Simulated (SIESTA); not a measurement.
# HgSe (F-43m) in SIESTA: notebook, part 4 of 4

SIESTA 5.4.2.

## (6) Single point, LDA, 27.51 Å³/atom

Input file HgSe.fdf:

```
SystemName                      HgSe
SystemLabel                     HgSe
NumberOfSpecies                 2
NumberOfAtoms                   2
%block ChemicalSpeciesLabel
  1  80 Hg
  2  34 Se
%endblock ChemicalSpeciesLabel

LatticeConstant                 1.0 Ang
%block LatticeVectors
     0.0000000000     3.0186034123     3.0186034123
     3.0186034123     0.0000000000     3.0186034123
     3.0186034123     3.0186034123     0.0000000000
%endblock LatticeVectors
AtomicCoordinatesFormat         Fractional
%block AtomicCoordinatesAndAtomicSpecies
     0.0000000000     0.0000000000     0.0000000000  1  Hg
     0.7500000000     0.7500000000     0.7500000000  2  Se
%endblock AtomicCoordinatesAndAtomicSpecies

%block kgrid.MonkhorstPack
    8   0   0  0.0
    0   8   0  0.0
    0   0   8  0.0
%endblock kgrid.MonkhorstPack
XC.Functional                   LDA
XC.Authors                      PW92
PAO.BasisSize                   DZP
PAO.EnergyShift                 0.003 Ry
Mesh.Cutoff                     800 Ry
OccupationFunction              FD
ElectronicTemperature           0.05 eV
MaxSCFIterations                120
SCF.MustConverge                false
SCF.Mixer.Method                Pulay
SCF.Mixer.Weight                0.25
SCF.Mixer.History               8
SCF.DM.Tolerance                5.0e-05
SCF.H.Tolerance                 1.0e-03 eV
WriteForces                     true
Charge.Mulliken                 end
%block PAO.Basis
  Hg 5
  n=5 0 2
    2.588 0.000
  n=6 0 2
    5.669 0.000
  n=5 1 2
    3.064 0.000
  n=6 1 1
    5.669
  n=5 2 2
    4.977 0.000
  Se 4
  n=4 0 2
    5.129 0.000
  n=4 1 2
    6.695 0.000
  n=3 2 2
    2.657 0.000
  n=4 2 1
    6.695
%endblock PAO.Basis
```

Potentials or basis: PseudoDojo 0.4 standard (LDA files), DZP (energy shift 0.003 Ry; two zetas on semicore shells).

Command:

```bash
siesta HgSe.fdf > HgSe.out 2>&1
```

Run time: 19 s. Hardware: 1 thread of Intel Xeon 6975P-C (Granite Rapids), shared host; peak memory 0.26 GiB.

Results (log left out):

```
Free energy            : -7832.7705 eV
Pressure               : 1.9 GPa
Band gap on the k mesh : none (metal or under the smearing width)
```

Caveat: short orbitals over semicore shells can move pressures by several GPa; the valence orbitals were made in a potential fitted to the semicore shell under them, which widens gaps by tenths of an eV or more; the basis of atomic orbitals isn't converged, which shifts pressures, moduli and gaps.

## (7) Single point, LDA, 28.07 Å³/atom

HgSe.fdf, as its differences from that of step 6:

```diff
@@ -11,5 +11,5 @@
 %block LatticeVectors
-     0.0000000000     3.0186034123     3.0186034123
-     3.0186034123     0.0000000000     3.0186034123
-     3.0186034123     3.0186034123     0.0000000000
+     0.0000000000     3.0390000000     3.0390000000
+     3.0390000000     0.0000000000     3.0390000000
+     3.0390000000     3.0390000000     0.0000000000
 %endblock LatticeVectors
```

Command:

```bash
siesta HgSe.fdf > HgSe.out 2>&1
```

Wall time 19 s (1 thread of Intel Xeon 6975P-C (Granite Rapids), shared host); peak memory 0.26 GiB.

It converged, with:

* Free energy: -7832.7787 eV
* Pressure: 0.5 GPa
* Band gap on the k mesh: none (metal or under the smearing width)

Caveat: short orbitals over semicore shells can move pressures by several GPa; the valence orbitals were made in a potential fitted to the semicore shell under them, which widens gaps by tenths of an eV or more; the basis of atomic orbitals isn't converged, which shifts pressures, moduli and gaps.

## (8) Single point, LDA, 28.63 Å³/atom

HgSe.fdf, as its differences from that of step 7:

```diff
@@ -11,5 +11,5 @@
 %block LatticeVectors
-     0.0000000000     3.0390000000     3.0390000000
-     3.0390000000     0.0000000000     3.0390000000
-     3.0390000000     3.0390000000     0.0000000000
+     0.0000000000     3.0591264144     3.0591264144
+     3.0591264144     0.0000000000     3.0591264144
+     3.0591264144     3.0591264144     0.0000000000
 %endblock LatticeVectors
```

Command:

```bash
siesta < HgSe.fdf > HgSe.out 2>&1
```

It took 20 s on 1 thread of Intel Xeon 6975P-C (Granite Rapids), shared host; peak memory 0.28 GiB.

Results (log left out):

* Free energy: -7832.7780 eV
* Pressure: -0.7 GPa
* Band gap on the k mesh: none (metal or under the smearing width)

Caveat: short orbitals over semicore shells can move pressures by several GPa; the valence orbitals were made in a potential fitted to the semicore shell under them, which widens gaps by tenths of an eV or more; the basis of atomic orbitals isn't converged, which shifts pressures, moduli and gaps.

## (9) Single point, LDA, 29.19 Å³/atom

HgSe.fdf, as its differences from that of step 8:

```diff
@@ -11,5 +11,5 @@
 %block LatticeVectors
-     0.0000000000     3.0591264144     3.0591264144
-     3.0591264144     0.0000000000     3.0591264144
-     3.0591264144     3.0591264144     0.0000000000
+     0.0000000000     3.0789914282     3.0789914282
+     3.0789914282     0.0000000000     3.0789914282
+     3.0789914282     3.0789914282     0.0000000000
 %endblock LatticeVectors
```

Potentials or basis: PseudoDojo 0.4 standard (LDA files), DZP (energy shift 0.003 Ry; two zetas on semicore shells).

Command:

```bash
siesta < HgSe.fdf > HgSe.out 2>&1
```

It took 19 s on 1 thread of Intel Xeon 6975P-C (Granite Rapids), shared host; peak memory 0.27 GiB.

It converged, with:

| Item | Value |
| --- | --- |
| Free energy | -7832.7693 eV |
| Pressure | -1.8 GPa |
| Band gap on the k mesh | none (metal or under the smearing width) |

Caveat: short orbitals over semicore shells can move pressures by several GPa; the valence orbitals were made in a potential fitted to the semicore shell under them, which widens gaps by tenths of an eV or more; the basis of atomic orbitals isn't converged, which shifts pressures, moduli and gaps.

## (10) Single point, LDA, 29.75 Å³/atom

HgSe.fdf, as its differences from that of step 9:

```diff
@@ -11,5 +11,5 @@
 %block LatticeVectors
-     0.0000000000     3.0789914282     3.0789914282
-     3.0789914282     0.0000000000     3.0789914282
-     3.0789914282     3.0789914282     0.0000000000
+     0.0000000000     3.0986033673     3.0986033673
+     3.0986033673     0.0000000000     3.0986033673
+     3.0986033673     3.0986033673     0.0000000000
 %endblock LatticeVectors
```

Command:

```bash
siesta HgSe.fdf > HgSe.out 2>&1
```

Wall time 19 s (1 thread of Intel Xeon 6975P-C (Granite Rapids), shared host); peak memory 0.27 GiB.

Results (log left out):

| Quantity | Value |
| --- | --- |
| Free energy | -7832.7534 eV |
| Pressure | -2.7 GPa |
| Band gap on the k mesh | none (metal or under the smearing width) |

Caveat: short orbitals over semicore shells can move pressures by several GPa; the valence orbitals were made in a potential fitted to the semicore shell under them, which widens gaps by tenths of an eV or more; the basis of atomic orbitals isn't converged, which shifts pressures, moduli and gaps.

## (11) Equation of state, LDA

Potentials or basis: PseudoDojo 0.4 standard (LDA files), DZP (energy shift 0.003 Ry; two zetas on semicore shells).

No new run: the results of the series are fitted here.

What came out:

| Quantity | Value |
| --- | --- |
| Equilibrium volume | 28.30 Å³/atom |
| Bulk modulus | 61 GPa |
| Pressure derivative of the bulk modulus | 4.1 |

Energy against volume, from the lowest point:
```
volume (Å³/atom)  energy (meV/atom)
          26.383              27.47
          26.944              13.08
          27.505               4.11
          28.067               0.00
          28.628               0.35
          29.189               4.71
          29.751              12.65
```

Caveat: short orbitals over semicore shells can move pressures by several GPa; the valence orbitals were made in a potential fitted to the semicore shell under them, which widens gaps by tenths of an eV or more; the basis of atomic orbitals isn't converged, which shifts pressures, moduli and gaps. The run has no spin-orbit coupling, so splittings on Hg are missing.

## (12) Summary

```tsv
task	level	potentials or basis	gap on the mesh (eV)	pressure (GPa)
band structure	PBEsol	PseudoDojo 0.4 standard (PBEsol files), DZP (energy shift 0.003 Ry; two zetas on semicore shells)	none	2.5
band structure	LDA	PseudoDojo 0.4 standard (LDA files), DZP (energy shift 0.003 Ry; two zetas on semicore shells)	none	0.5
equation of state	LDA	PseudoDojo 0.4 standard (LDA files), DZP (energy shift 0.003 Ry; two zetas on semicore shells)	-	-
```

Alike in all rows: no spin polarisation; cell as given; k mesh 8 × 8 × 8; smearing fermi-dirac 0.05 eV; grid cutoff 800 Ry; energy shift 0.003 Ry.

Caveats: short orbitals over semicore shells can move pressures by several GPa; the valence orbitals were made in a potential fitted to the semicore shell under them, which widens gaps by tenths of an eV or more; the basis of atomic orbitals isn't converged, which shifts pressures, moduli and gaps; spin-orbit coupling is left out, which moves the levels of the heavy elements (some runs).

Total energies depend on the potentials used, so only differences within one code and one set of settings carry meaning.

## (13) Comparison with measurements

Step 11. Measured bulk modulus of HgSe: 51.6 GPa (quoted in “The pseudo-binary mercury chalcogenide alloy HgSe0.7S0.3 at high pressure: a mechanism of the zinc blende/cinnabar reconstructive phase transition”, 2002, arxiv:cond-mat/0209548). This calculation gives 61 GPa (+18.2 %). The fit is for a static lattice scaled at fixed shape and fixed fractional positions.
